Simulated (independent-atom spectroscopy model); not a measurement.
**X-ray fluorescence of BaAg₂GeSe₄**

Material: BaAg₂GeSe₄, density 5.821 g/cm³ (from a cell in the Crystallography Open Database). Simulated primary fluorescence of a thick homogeneous sample (Sherman equation, xraylib cascade cross sections); no secondary enhancement or detector response. Only a fixed set of main lines is modelled (Kα, Kβ; from Sc Lℓ, Lη, Lα, Lβ1-4,6,15, Lγ1-3; from Gd Mα and Mβ, which are rough), and Siegbahn partners within 80 eV are merged at their weighted mean. Lines under 1 keV or 0.3 % are left out.

Conditions: 17.479 keV photons, incidence 45°, take-off 45° from the surface.

```csv
energy (keV),assignment,relative intensity,depth (μm)
4.465,"Ba Lα1,2",0.44,2.0
4.827,Ba Lβ1,0.31,2.4
9.876,"Ge Kα1,2",17.3,8.3
10.980,"Ge Kβ1,3",3.0,10
11.208,"Se Kα1,2",100.0,9.0
12.494,"Se Kβ1,3",17.8,11
12.652,Se Kβ2,0.99,11
```

The depth is the 1/e sampling depth of each line in this geometry.

Problem. How do the shares of the listed intensity compare with the atomic fractions?

Solution. Se: 85.0 % of the intensity, 50.0 % of the atoms; Ge: 14.5 % of the intensity, 12.5 % of the atoms; Ba: 0.5 % of the intensity, 12.5 % of the atoms. Excitation, fluorescence yield and absorption in the matrix differ from line to line. No peak is listed for Ag (not excited, outside the range or under the cut).
